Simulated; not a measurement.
# YCo5: the cost of one run

Method: DFT PBE, scalar-relativistic, plane waves, PAW.

3 further runs of the same task are left out: 3 set aside as unsound or not needed.

### 1 The starting structure

The structure is hexagonal, space group P6/mmm (No. 191). The conventional cell has a = 4.942 Å, b = 4.942 Å, c = 3.976 Å, α = 90.00°, β = 90.00°, γ = 120.00°. Around Y (site symmetry 6/mmm) lie 18 Co at 2.85 to 3.17 Å. Co (site symmetry -6m2) is surrounded by 6 Co at 2.45 Å. Around Co (site symmetry mmm) lie 8 Co at 2.45 to 2.47 Å.

Structure file:

```xyz
6
Lattice="4.9420 0.0000 0.0000 -2.4710 4.2799 0.0000 0.0000 0.0000 3.9760" Properties=species:S:1:pos:R:3 pbc="T T T"
Y     0.0000    0.0000    0.0000
Co    0.0000    2.8533    0.0000
Co    2.4710    1.4266    0.0000
Co    2.4710    0.0000    1.9880
Co    1.2355    2.1399    1.9880
Co   -1.2355    2.1399    1.9880
```

Starting moments: Co 1.50 μB.

### 2 Relaxing cell and atoms

Contents of input.yaml:

```yaml
crystal:
  lattice:
    - [4.942, 0.0, 0.0]
    - [-2.471, 4.2798975455, 0.0]
    - [0.0, 0.0, 3.976]
  atoms:
    - { symbol: "Y", position: [0.0, 0.0, 0.0] }
    - { symbol: Co, position: [0.3333333333, 0.6666666667, 0.0], spin: 1.5 }
    - { symbol: Co, position: [0.6666666667, 0.3333333333, 0.0], spin: 1.5 }
    - { symbol: Co, position: [0.5, 0.0, 0.5], spin: 1.5 }
    - { symbol: Co, position: [0.5, 0.5, 0.5], spin: 1.5 }
    - { symbol: Co, position: [0.0, 0.5, 0.5], spin: 1.5 }
basis:
  ecutwfc: 420
  ecutrho_ratio: 4
kpoints:
  mp_grid: { grid: [10, 10, 10] }
hamiltonian:
  xc: pbe
scf:
  occupations: { method: gaussian, width: 0.05 }
output:
  forces: true
  stress: true
  eigenvalues: true
  populations: true
magnetization:
  spin_polarized: true
relax:
  f_tol: 0.01
  max_steps: 60
  cell: { stress_tol: 0.04 }
```

Launch:

```
$ dft run input.yaml --threads 2 --pin off --max-ram 5120MiB --backend cpu --events-out ev --progress --plain --runs-dir out
```

What time and memory should one allow on 2 threads of Intel Xeon Platinum 8259CL at 2.50GHz (Skylake/Cascade Lake), shared host?

About 3.8 min, with a peak of 0.96 GiB.
